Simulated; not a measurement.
Crystal: Cu3Ge.

```
Ge Cu
1.0
     2.72837    0.00000    0.00000
    -1.36419    2.36284    0.00000
     0.00000    0.00000    8.26948
Ge Cu
1 3
Direct
  0.00000 0.00000 0.00000
  0.66667 0.33333 0.25769
  0.66667 0.33333 0.74231
  0.00000 0.00000 0.50000
```

The cell comes from a database or a generator and needn't be the stable form of this composition.

Base run:

```yaml
Program: an electronic-structure code
Functional: r2SCAN
Potentials_or_basis: all-electron LAPW, scalar-relativistic
Cutoff: 274 eV
Density_cutoff: 1097 eV
Basis_error_allowed: 0.002 eV/atom
k_mesh: 11 × 11 × 4
Occupations: fermi-dirac, width 0.05 eV
Spin: no spin polarisation
```

Its results: pressure -4.0 GPa; largest force 0.019 eV/Å.

The run is repeated on the same cell with these changes: functional from r2SCAN to LDA. What comes out?

Pressure -10.1 GPa; largest force 0.118 eV/Å.

Not every run made on this cell is shown here.

Wall time of the runs with 4 atoms in the input: LDA band structure, 1.7 min; r2SCAN band structure, 1.8 min. They ran on 2 threads of Intel Xeon at 2.5 GHz (Skylake/Cascade Lake). This isn't a like-for-like benchmark. The hosts were shared, and the program was a development build.
